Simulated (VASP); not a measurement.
Input of a VASP 6.6.1 run:

File INCAR:

```
PREC     = Accurate       # precision mode
ENCUT    = 520            # plane-wave cutoff, eV
EDIFF    = 1E-7           # SCF threshold, eV
ISMEAR   = 0              # smearing method
SIGMA    = 0.026000000000000002 # smearing width, eV
LREAL    = False          # projectors in reciprocal space
LASPH    = True           # aspherical terms in the spheres
NELM     = 120            # most SCF steps
ALGO     = Normal         # electronic algorithm
ISIF     = 2              # what is computed and relaxed
LWAVE    = False          # write WAVECAR
LCHARG   = False          # write CHGCAR
ISPIN    = 2              # spin polarisation
MAGMOM   = 0 4            # initial moments
LORBIT   = 11             # projections on sites
LMAXMIX  = 4              # l up to which the mixer works
GGA      = PE             # functional
```

Contents of KPOINTS:

```
Automatic mesh
0
Gamma
  9 9 7
```

File POSCAR:

```
MnPt
1.0
    2.8300000000      0.0000000000      0.0000000000
    0.0000000000      2.8300000000      0.0000000000
    0.0000000000      0.0000000000      3.6600000000
Pt Mn
1 1
Direct
    0.5000000000      0.5000000000      0.5000000000
    0.0000000000      0.0000000000      0.0000000000
```

Potentials or basis: VASP PAW PBE potentials, release 64 (Pt, Mn_pv).

Launch:

```sh
$ cat potpaw_PBE.64/Pt/POTCAR potpaw_PBE.64/Mn_pv/POTCAR > POTCAR
$ mpirun -np 1 vasp_std > vasp.out
```

Q: What does it give for the net moment?

A: 4.18 μB per cell.

Q: Predict the band gap on the k mesh.

A: None (metal or under the smearing width).

Stress tensor (GPa, compression positive):
```
6.09 0.00 0.00
0.00 6.09 0.00
0.00 0.00 1.38
```

The run has no spin-orbit coupling, so splittings on Pt are missing.

Cost: the PBE single point behind this (2 atoms in its input) took 50 s (wall time) on one MPI rank of Intel Xeon Platinum 8375C (Ice Lake). The host was shared with other jobs, which can slow a run.
